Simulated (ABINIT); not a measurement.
**TlBr in ABINIT: the effect of functional**

Crystal: TlBr.

```
Tl Br
1.0
     3.98000    0.00000    0.00000
     0.00000    3.98000    0.00000
     0.00000    0.00000    3.98000
Tl Br
1 1
Direct
  0.00000 0.00000 0.00000
  0.50000 0.50000 0.50000
```

Alike in all runs:

| Item | Value |
| --- | --- |
| Program | ABINIT 10.8.3 (patched build) |
| Task | single point |
| Potentials or basis | SPMS NC PBE v1.0 |
| Cutoff | 381 eV |
| k mesh | 4 × 4 × 4 |
| Occupations | fixed |
| Spin | no spin polarisation |

| functional | gap on the mesh (eV) | pressure (GPa) |
| --- | --- | --- |
| PBEsol | 1.71 | -1.2 |
| PBE | 1.86 | 1.1 |
| HSE06 | 2.40 | -0.1 |
| PBE0 | ? | ? |

Task: What does the run with functional PBE0 give?

Result: gap on the mesh 3.08 eV; pressure 0.1 GPa.

Caveats: spin-orbit coupling is left out, which as a rule narrows the gap of such compounds by several tenths of an eV; the potentials were made for another functional, which shifts forces and pressure (some runs); Libxc's HSE differs a little from that of other programs (some runs).

A k mesh can miss the band edges.

Wall-clock times with 2 atoms in the input: PBE single point, 1.1 s; PBEsol single point, 1.1 s; HSE06 single point, 1.7 min; PBE0 single point, 1.9 min. They ran on 8 MPI ranks of Arm Neoverse V2. Each time covers all that its run computed. The hosts were shared with other jobs, which can slow a run.
